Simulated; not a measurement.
Does RbLiS in P4/nmm form from Li2S and Rb2S?

Plane-wave DFT with scalar-relativistic PAW potentials, cutoff 420 eV, Γ-centred meshes chosen by cell and gap, Gaussian smearing with energies taken to zero width. Every cell was relaxed (cell and atoms) in a run of its own, within the symmetry of its start. Functional: PBE.

The ternary relaxed to P4/nmm, 6 atoms in the computed cell, a = 4.432 Å, c = 7.355 Å; sites (symmetry × multiplicity) Rb 4mm × 2, Li -4m2 × 2, S 4mm × 2.

Total energies hold large constants for each element; a whole number of eV per atom of each element is taken off below, which cancels in a balanced reaction.

| compound | lowest structure computed | structures tried | V (Å³/atom) | gap on mesh (eV) | E (eV per formula unit, common shift removed) |
| --- | --- | --- | --- | --- | --- |
| RbLiS | P4/nmm | 1 | 24.08 | 2.75 | -3.6932 |
| Li2S | Fm-3m | 2 | 15.48 | 3.39 | -3.5063 |
| Rb2S | Fm-3m | 3 | 40.04 | 1.96 | -3.8090 |

Question: Balance the reaction and work out its energy at 0 K.

Answer: The balance is 1/2 Li2S + 1/2 Rb2S → RbLiS. ΔE = -0.036 eV per formula unit, -11.9 meV/atom, and the volume changes by -13.2 %. The ternary lies below these binaries, so it can form from them; whether it is stable also hangs on other ternaries and on other oxidation states, which this balance leaves out. Against the elements it is bound by 1.20 eV/atom, 101 times the size of this reaction energy: most of the binding is already in the binaries, and stability is decided by the small rest. A lower form of a binary that wasn't tried would raise the value, and a lower form of the ternary would lower it.

Run times: 6 timed runs behind this took 1.2 to 39 s of wall time each (median 7.4 s), on 1 to 10 threads of various Arm Neoverse and Intel Xeon processors (where recorded). Some hosts were shared with other jobs. The program was a development build.
